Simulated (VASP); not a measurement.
Input of a VASP 6.6.1 run:

Contents of INCAR:

```
ALGO     = Fast           # electronic algorithm
EDIFF    = 1E-6           # SCF threshold, eV
ENCUT    = 500            # plane-wave cutoff, eV
GGA      = PS             # functional
ICORELEVEL= 1            
ISIF     = 2              # what is computed and relaxed
ISMEAR   = 1              # smearing method
KPAR     = 4            
LASPH    = T              # aspherical terms in the spheres
LCHARG   = F              # write CHGCAR
LREAL    = F              # projectors in reciprocal space
LWAVE    = F              # write WAVECAR
NELM     = 80             # most SCF steps
PREC     = Accurate       # precision mode
SIGMA    = 0.1            # smearing width, eV
```

The input KPOINTS:

```
k-points
0
Gamma
  5 5 4
```

Contents of POSCAR:

```
ZrAs2
1.0
    6.8010000000      3.6890000000      0.0000000000
   -6.8010000000      3.6890000000      0.0000000000
    0.0000000000      0.0000000000      9.0270000000
Zr As
8 16
Direct
    0.7625000000      0.9875000000      0.8410000000
    0.2625000000      0.4875000000      0.8410000000
    0.2375000000      0.0125000000      0.1590000000
    0.7375000000      0.5125000000      0.1590000000
    0.4875000000      0.7625000000      0.3410000000
    0.9875000000      0.2625000000      0.3410000000
    0.5125000000      0.2375000000      0.6590000000
    0.0125000000      0.7375000000      0.6590000000
    0.8345000000      0.9155000000      0.1480000000
    0.3345000000      0.4155000000      0.1480000000
    0.1655000000      0.0845000000      0.8520000000
    0.6655000000      0.5845000000      0.8520000000
    0.4155000000      0.8345000000      0.6480000000
    0.9155000000      0.3345000000      0.6480000000
    0.5845000000      0.1655000000      0.3520000000
    0.0845000000      0.6655000000      0.3520000000
    0.8140000000      0.9360000000      0.5410000000
    0.3140000000      0.4360000000      0.5410000000
    0.1860000000      0.0640000000      0.4590000000
    0.6860000000      0.5640000000      0.4590000000
    0.4360000000      0.8140000000      0.0410000000
    0.9360000000      0.3140000000      0.0410000000
    0.5640000000      0.1860000000      0.9590000000
    0.0640000000      0.6860000000      0.9590000000
```

Potentials or basis: VASP PAW PBE potentials, release 64 (Zr_sv, As).

The run is started by

```bash
$ cat potpaw_PBE.64/Zr_sv/POTCAR potpaw_PBE.64/As/POTCAR > POTCAR
$ mpirun -np 4 vasp_std > vasp.out
```

Task: Estimate the pressure.

Result: -1.2 GPa.

Task: Predict the band gap on the k mesh.

Result: None (metal or under the smearing width).

Forces on the atoms (eV/Å):
```
Zr  -0.174  0.000 -0.382
Zr  -0.174  0.000 -0.382
Zr   0.174  0.000  0.382
Zr   0.174  0.000  0.382
Zr   0.174  0.000 -0.382
Zr   0.174  0.000 -0.382
Zr  -0.174  0.000  0.382
Zr  -0.174  0.000  0.382
As  -0.174  0.000  0.057
As  -0.174  0.000  0.057
As   0.174  0.000 -0.057
As   0.174  0.000 -0.057
As   0.174  0.000  0.057
As   0.174  0.000  0.057
As  -0.174  0.000 -0.057
As  -0.174  0.000 -0.057
As   0.109  0.000  0.307
As   0.109  0.000  0.307
As  -0.109  0.000 -0.307
As  -0.109  0.000 -0.307
As  -0.109  0.000  0.307
As  -0.109  0.000  0.307
As   0.109  0.000 -0.307
As   0.109  0.000 -0.307
```

Caveat: the PAW data sets were made with another functional, which shifts forces and pressure a little.

Run time: the VASP run behind this (24 atoms in its input) needed 11 min (wall time) on 4 MPI ranks of AMD EPYC 9R45 (Zen 5). The host was shared, so the time is rough.
